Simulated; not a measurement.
## Bands of Ti₃Au

```xyz
4
Lattice="4.1470 0.0000 0.0000 0.0000 4.1470 0.0000 0.0000 0.0000 4.1470" Properties=species:S:1:pos:R:3 pbc="T T T"
Ti    0.0000    2.0735    2.0735
Ti    2.0735    0.0000    2.0735
Ti    2.0735    2.0735    0.0000
Au    0.0000    0.0000    0.0000
```

Atoms are numbered in the order listed.

The conventional cell has a = 4.147 Å, b = 4.147 Å, c = 4.147 Å, α = 90.00°, β = 90.00°, γ = 90.00°. Ti (atom 1) is surrounded by 8 Ti at 2.93 Å and 4 Au at 2.93 Å. Au (atom 4) has 12 Ti at 2.93 Å as nearest neighbours.

The geometry is COD entry 2310078, unchecked; take it as a test cell.

Spin polarisation is left out, and whether a magnetic state lies lower isn't shown here.

No spin–orbit coupling, which matters for the heavy atoms here.

All numbers below come from DFT, PBE, all-electron LAPW, scalar-relativistic.

Numerical set-up: a Γ-centred 8×8×8 k mesh, Fermi–Dirac smearing of 0.05 eV, basis error target 0.5 meV/atom, no spin polarisation.

Points in fractions of the reciprocal vectors of this cell: Γ (0, 0, 0), X (0, 0.5, 0), M (0.5, 0.5, 0), R (0.5, 0.5, 0.5). The path joins them by straight lines in the order Γ–X–M–Γ–R–X–R–M; legs that retrace an earlier one aren't tabulated. Energies are in eV from the Fermi level.

Problem. Metal or insulator at this level of theory?

Solution. No gap opens: metallic or semimetallic.

Problem. Tabulate bands 36 to 42, counted from the lowest band of the run, along the path.

Solution. 
```json
{"k (1/Å)": "0.00", "point": "Γ", "band 36": "-0.41", "band 37": "-0.41", "band 38": "-0.41", "band 39": "0.29", "band 40": "0.29", "band 41": "2.14", "band 42": "2.14"}
{"k (1/Å)": "0.19", "point": "", "band 36": "-0.44", "band 37": "-0.40", "band 38": "-0.40", "band 39": "-0.01", "band 40": "0.35", "band 41": "1.39", "band 42": "1.39"}
{"k (1/Å)": "0.38", "point": "", "band 36": "-0.89", "band 37": "-0.52", "band 38": "-0.44", "band 39": "-0.44", "band 40": "0.54", "band 41": "0.83", "band 42": "0.83"}
{"k (1/Å)": "0.57", "point": "", "band 36": "-1.58", "band 37": "-0.61", "band 38": "-0.61", "band 39": "-0.60", "band 40": "0.72", "band 41": "0.72", "band 42": "0.83"}
{"k (1/Å)": "0.76", "point": "X", "band 36": "-1.63", "band 37": "-0.72", "band 38": "-0.72", "band 39": "-0.64", "band 40": "0.78", "band 41": "0.78", "band 42": "0.95"}
{"k (1/Å)": "0.95", "point": "", "band 36": "-1.54", "band 37": "-0.89", "band 38": "-0.72", "band 39": "-0.61", "band 40": "0.44", "band 41": "0.80", "band 42": "0.82"}
{"k (1/Å)": "1.14", "point": "", "band 36": "-1.38", "band 37": "-1.31", "band 38": "-0.74", "band 39": "-0.53", "band 40": "0.08", "band 41": "0.37", "band 42": "0.87"}
{"k (1/Å)": "1.33", "point": "", "band 36": "-2.07", "band 37": "-1.13", "band 38": "-0.76", "band 39": "-0.44", "band 40": "-0.13", "band 41": "0.00", "band 42": "0.98"}
{"k (1/Å)": "1.52", "point": "M", "band 36": "-2.50", "band 37": "-1.14", "band 38": "-0.78", "band 39": "-0.40", "band 40": "-0.14", "band 41": "-0.14", "band 42": "1.05"}
{"k (1/Å)": "1.78", "point": "", "band 36": "-2.05", "band 37": "-1.11", "band 38": "-0.80", "band 39": "-0.35", "band 40": "-0.09", "band 41": "0.04", "band 42": "0.69"}
{"k (1/Å)": "2.05", "point": "", "band 36": "-1.06", "band 37": "-0.95", "band 38": "-0.80", "band 39": "-0.04", "band 40": "0.13", "band 41": "0.16", "band 42": "0.58"}
{"k (1/Å)": "2.32", "point": "", "band 36": "-0.56", "band 37": "-0.43", "band 38": "-0.27", "band 39": "-0.09", "band 40": "0.16", "band 41": "1.05", "band 42": "1.16"}
{"k (1/Å)": "2.59", "point": "Γ", "band 36": "-0.41", "band 37": "-0.41", "band 38": "-0.41", "band 39": "0.29", "band 40": "0.29", "band 41": "2.14", "band 42": "2.14"}
{"k (1/Å)": "2.91", "point": "", "band 36": "-0.74", "band 37": "-0.27", "band 38": "-0.27", "band 39": "-0.07", "band 40": "-0.07", "band 41": "0.63", "band 42": "1.22"}
{"k (1/Å)": "3.24", "point": "", "band 36": "-1.11", "band 37": "-0.84", "band 38": "-0.84", "band 39": "-0.05", "band 40": "0.05", "band 41": "0.05", "band 42": "0.59"}
{"k (1/Å)": "3.57", "point": "", "band 36": "-0.92", "band 37": "-0.92", "band 38": "-0.40", "band 39": "-0.14", "band 40": "-0.14", "band 41": "0.09", "band 42": "0.54"}
{"k (1/Å)": "3.90", "point": "R", "band 36": "-0.86", "band 37": "-0.86", "band 38": "-0.07", "band 39": "-0.07", "band 40": "-0.07", "band 41": "0.60", "band 42": "0.60"}
{"k (1/Å)": "4.17", "point": "", "band 36": "-1.30", "band 37": "-0.62", "band 38": "-0.32", "band 39": "-0.23", "band 40": "-0.07", "band 41": "0.17", "band 42": "0.57"}
{"k (1/Å)": "4.43", "point": "", "band 36": "-1.66", "band 37": "-0.93", "band 38": "-0.40", "band 39": "-0.32", "band 40": "-0.06", "band 41": "0.36", "band 42": "0.45"}
{"k (1/Å)": "4.70", "point": "", "band 36": "-1.44", "band 37": "-1.13", "band 38": "-0.61", "band 39": "-0.57", "band 40": "0.48", "band 41": "0.51", "band 42": "0.74"}
{"k (1/Å)": "4.97", "point": "X", "band 36": "-1.63", "band 37": "-0.72", "band 38": "-0.72", "band 39": "-0.64", "band 40": "0.78", "band 41": "0.78", "band 42": "0.95"}
{"k (1/Å)": "6.04", "point": "R", "band 36": "-0.86", "band 37": "-0.86", "band 38": "-0.07", "band 39": "-0.07", "band 40": "-0.07", "band 41": "0.60", "band 42": "0.60"}
{"k (1/Å)": "6.23", "point": "", "band 36": "-1.09", "band 37": "-0.89", "band 38": "-0.17", "band 39": "-0.14", "band 40": "-0.14", "band 41": "0.35", "band 42": "0.61"}
{"k (1/Å)": "6.42", "point": "", "band 36": "-1.68", "band 37": "-0.97", "band 38": "-0.41", "band 39": "-0.14", "band 40": "-0.14", "band 41": "-0.06", "band 42": "0.65"}
{"k (1/Å)": "6.61", "point": "", "band 36": "-2.26", "band 37": "-1.08", "band 38": "-0.67", "band 39": "-0.32", "band 40": "-0.13", "band 41": "-0.13", "band 42": "0.84"}
{"k (1/Å)": "6.80", "point": "M", "band 36": "-2.50", "band 37": "-1.14", "band 38": "-0.78", "band 39": "-0.40", "band 40": "-0.14", "band 41": "-0.14", "band 42": "1.05"}
```

Time and hardware: the run behind this (4 atoms in its input) took 32 s of wall time on one thread (processor not recorded). The program was a development build.
